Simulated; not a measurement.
CdGa2Se4 (started from an entry of an open crystallographic database), relaxed with r2SCAN. Around Cd lie 4 Se at 2.66 Å; around Ga lie 4 Se at 2.42 Å; around Se lie 2 Ga at 2.42 Å and 1 Cd at 2.66 Å.

Space group I-4 (No. 82). a = 5.810 Å, b = 5.810 Å, c = 10.830 Å, α = 90.00°, β = 90.00°, γ = 90.00°
```json
{"atom": "Cd", "site": "2a", "symmetry": "-4..", "x": "0.0000", "y": "0.0000", "z": "0.0000"}
{"atom": "Ga", "site": "2c", "symmetry": "-4..", "x": "0.0000", "y": "0.5000", "z": "0.2500"}
{"atom": "Ga", "site": "2b", "symmetry": "-4..", "x": "0.5000", "y": "0.5000", "z": "0.0000"}
{"atom": "Se", "site": "8g", "symmetry": "1", "x": "0.2721", "y": "0.2633", "z": "0.1376"}
```

3 runs of the program on this cell differ in the functional (and in the settings that go with it). Levels are in eV from each run's valence top; v1 is the last filled band, c1 the first empty one.

Run A, mean stress +0.3 GPa (compression positive):

| point | v5 | v3 | v1 | c1 | c2 | c3 |
| --- | --- | --- | --- | --- | --- | --- |
| Γ | -1.74 | -0.08 | 0.00 | 2.40 | 3.95 | 4.09 |
| X | -1.20 | -0.67 | -0.34 | 3.11 | 3.52 | 4.77 |
| P | -1.40 | -0.85 | -0.56 | 3.73 | 3.87 | 3.99 |
| N | -1.86 | -1.05 | -0.36 | 4.31 | 4.62 | 5.18 |
| M | -1.53 | -1.34 | -0.82 | 3.62 | 3.78 | 3.99 |
| S | -1.69 | -1.35 | -0.37 | 3.95 | 4.50 | 4.60 |

Run B, mean stress 0.0 GPa (compression positive):

| point | v5 | v3 | v1 | c1 | c2 | c3 |
| --- | --- | --- | --- | --- | --- | --- |
| Γ | -1.62 | -0.07 | 0.00 | 1.95 | 3.51 | 3.53 |
| X | -1.16 | -0.61 | -0.29 | 2.62 | 2.98 | 4.19 |
| P | -1.33 | -0.79 | -0.50 | 3.17 | 3.32 | 3.48 |
| N | -1.76 | -0.97 | -0.31 | 3.70 | 4.02 | 4.61 |
| M | -1.40 | -1.28 | -0.74 | 3.09 | 3.21 | 3.55 |
| S | -1.60 | -1.26 | -0.32 | 3.39 | 3.93 | 4.07 |

Run C, mean stress +2.0 GPa (compression positive):

| point | v5 | v3 | v1 | c1 | c2 | c3 |
| --- | --- | --- | --- | --- | --- | --- |
| Γ | -1.60 | -0.08 | 0.00 | 1.47 | 3.14 | 3.17 |
| X | -1.13 | -0.60 | -0.30 | 2.16 | 2.58 | 3.72 |
| P | -1.32 | -0.79 | -0.50 | 2.79 | 2.91 | 2.99 |
| N | -1.72 | -0.96 | -0.31 | 3.29 | 3.62 | 4.15 |
| M | -1.39 | -1.25 | -0.73 | 2.71 | 2.84 | 3.18 |
| S | -1.56 | -1.24 | -0.33 | 3.01 | 3.51 | 3.65 |

Q: Match the runs to PBE, r2SCAN, HSE06.

A: A is HSE06, B is r2SCAN, C is PBE. In order of the gap: PBE 1.47, r2SCAN 1.95, HSE06 2.40 eV.

Calculated for a static, non-magnetic cell.

The runs are scalar-relativistic, without spin-orbit coupling.

The program warns that its thresholds are loose for a hybrid's stress.

Wall times with 7 atoms in the input: PBE band structure, 65 s on one thread; r2SCAN single point, 71 s on one thread; PBE relaxation, 2.9 min on one thread; HSE06 single point, 4.2 min on one NVIDIA H100 GPU, with one thread; r2SCAN relaxation, 4.3 min on one thread. They ran on one thread of AMD EPYC 7R13 (Zen 3), plus one NVIDIA H100 GPU for one of the runs. Launch command of the longest: `dft run input.yaml --threads 1 --pin off --max-ram 29491MiB --backend cpu --events-out ev --progress --plain --runs-dir out`. The times give a sense of scale, and aren't a controlled comparison. The hosts were shared, and the program was a development build.
